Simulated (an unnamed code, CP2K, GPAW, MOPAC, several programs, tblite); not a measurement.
**GaP (P6_3mc) from semi-empirical methods to plane-wave DFT**

GaP (P6_3mc) from a database of computed structures, relaxed with r2SCAN in the unnamed code, was computed with several methods. Space group P6_3mc (No. 186), hexagonal; conventional cell a = 3.842 Å, c = 6.337 Å, 20.25 Å³ an atom. Ga is surrounded by 4 P at 2.36–2.37 Å; P is surrounded by 4 Ga at 2.36–2.37 Å. Spin-unpolarised throughout; all numbers are computed.

```yaml
crystal:
  lattice:
    - [3.84212, 0.00000, 0.00000]
    - [-1.92106, 3.32737, 0.00000]
    - [0.00000, 0.00000, 6.33696]
  atoms:
    - { symbol: Ga, position: [0.66667, 0.33333, 0.50009] }
    - { symbol: Ga, position: [0.33333, 0.66667, 0.00009] }
    - { symbol: P, position: [0.66667, 0.33333, 0.87391] }
    - { symbol: P, position: [0.33333, 0.66667, 0.37391] }
```

Gaps and times are for a single point on this cell; volume and bulk modulus come from each method's own relaxation or energy curve at fixed shape, which is too stiff where a cell has free coordinates or axes. Times are rough, from shared hosts (Intel Xeon Platinum 8259CL CPU @ 2.50GHz), and each method has its own mesh and cell size. A double dagger marks a value from a curve with shape and coordinates held. PM6 (MOPAC) and PM7 (MOPAC): levels, charges or heat of formation failed a check of plausibility, so no values are given. PM6 (MOPAC), PM7 (MOPAC), GFN1-xTB (tblite), GFN2-xTB (tblite) treat a cluster of cells at its zone centre, which samples few k points: where these miss a band edge, the gap comes out too large for that reason alone. Gaps from k meshes are read at a limited set of points (mesh, symmetry points, PBE's band edges), so each method's own least gap may be somewhat smaller. xTB and the PM methods were fitted mostly to molecules, and can miss a solid's gap by electronvolts. Minimal bases can be far off for gaps. GLLB-SC's gap includes the derivative discontinuity. d marks a direct gap, i an indirect one (no mark: not told apart), a dash a value that wasn't computed or didn't pass its checks.

```tsv
method	kind	gap (eV)	own volume (Å³/atom)	bulk modulus (GPa)	atoms computed	processor time
light PBE (260 eV and a coarse mesh)	light plane-wave	1.38 d	–	–	4	3.2 s
PBE	semilocal	1.37 d	20.85	77‡	4	14 s
PM6 (MOPAC)	semi-empirical	–	–	–	72	–
GFN1-xTB (tblite)	tight binding	0.85	–	–	72	–
PM7 (MOPAC)	semi-empirical	–	–	–	72	–
PBE/SZV (CP2K)	small basis	2.16 d	21.88‡	78‡	4	–
GFN2-xTB (tblite)	tight binding	3.07	–	–	72	–
r2SCAN	semilocal	1.74 d	20.25	88‡	4	26 s
GLLB-SC (GPAW)	model potential	2.25	–	–	4	–
PBE/single zeta (GPAW)	small basis	1.84 d	–	–	4	–
PBE/DZVP (CP2K)	small basis	1.36 d	21.01‡	76‡	4	–
```

Against r2SCAN (1.74 eV) and with closed or daggered gaps left aside, the nearest gap at the points sampled is that of PBE/single zeta (GPAW) (+0.10 eV) and the farthest that of GFN2-xTB (tblite) (+1.33 eV). r2SCAN is only a yardstick of convenience: semilocal gaps usually lie below measured ones, which GLLB-SC and hybrids aim to mend.

Volumes against r2SCAN's: PBE +3.0 %.
